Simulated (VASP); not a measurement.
# Compounds in the zincblende structure: transport in the constant relaxation-time approximation

PBE, Boltzmann transport, constant relaxation time, VASP 6.6.1. Variation: linear energy grid. Cutoff, mesh and other numerical settings are chosen for each system.

| System | k mesh | ELPH_TRANSPORT_DFERMI_TOL | Electron mobility at 300 K (cm²/(V s)) | Hole mobility at 300 K (cm²/(V s)) | Electrons less holes for that mobility (10^18 cm⁻³) | Holes less electrons for that mobility (10^18 cm⁻³) |
|---|---|---|---|---|---|---|
| BN | 9 × 9 × 9 | 1e-06 | 59 | 29 | 1.00 | 1.00 |
| AlN | 8 × 8 × 8 | 0.0001 | 51 | 13 | 10.00 | 10.00 |
| SiC | 8 × 8 × 8 | 1e-06 | 82 | 31 | 1.00 | 1.00 |
| InP | 6 × 6 × 6 | 1e-06 | 289 | 42 | 1.00 | 1.00 |
| ZnS | 6 × 6 × 6 | 0.0001 | 115 | 23 | 1.00 | 1.00 |
| CdS | 6 × 6 × 6 | 1e-06 | 120 | 21 | 10.00 | 10.00 |

Limits: Conductivity, mobility and heat conductivity scale with the typed relaxation time, here the same at all temperatures, so the change of scattering with temperature is missing; convergence in the dense mesh isn't shown: a finer one can change the values by tens of percent, and electrons in a sharp valley severalfold; noted for BN, SiC, InP: on the linear energy grid this version miscounts the few carriers of a semiconductor, so its mobilities here are the conductivity over the typed density; spin-orbit coupling is left out, which matters most with heavy elements.

## Input for AlN

INCAR:
```
SYSTEM = AlN
PREC = Accurate
ENCUT = 520
EDIFF = 1E-8
LREAL = .FALSE.
LASPH = .TRUE.
LWAVE = .FALSE.
LCHARG = .FALSE.
ALGO = Normal
NELM = 100
ISMEAR = 0
SIGMA = 0.01
EFERMI = MIDGAP
GGA = PE
ELPH_MODE = TRANSPORT
ELPH_SCATTERING_APPROX = CRTA
TRANSPORT_RELAXATION_TIME = 1E-14
ELPH_ISMEAR = -24
ELPH_SELFEN_TEMPS = 300 500 700 900
ELPH_SELFEN_CARRIER_DEN = -1e21 -1e20 -1e19 1e19 1e20 1e21
TRANSPORT_NEDOS = 2001
ELPH_FERMI_NEDOS = 2001
KPAR = 4
ELPH_TRANSPORT_DRIVER = 1
ELPH_TRANSPORT_DFERMI_TOL = 1E-4
```

KPOINTS:
```
k-points
0
Gamma
  8 8 8
```

KPOINTS_ELPH:
```
Automatic mesh
0
Gamma
  63 63 63
  0 0 0
```

POSCAR:
```
AlN
1.0
    0.0000000000      2.1839935596      2.1839935596
    2.1839935596      0.0000000000      2.1839935596
    2.1839935596      2.1839935596      0.0000000000
Al N
1 1
Direct
    0.0000000000      0.0000000000      0.0000000000
    0.2500000000      0.2500000000      0.2500000000
```

Commands:
```
cat potpaw_PBE.64/Al/POTCAR potpaw_PBE.64/N/POTCAR > POTCAR
mpirun -np 4 vasp_std > vasp.out
```

Time and hardware: 6 timed runs behind this (inputs of 2 atoms) needed 27 s to 2.3 min of wall time each (median 89 s), on 4 MPI ranks of various AMD EPYC and Intel Xeon processors. The hosts were shared with other jobs.
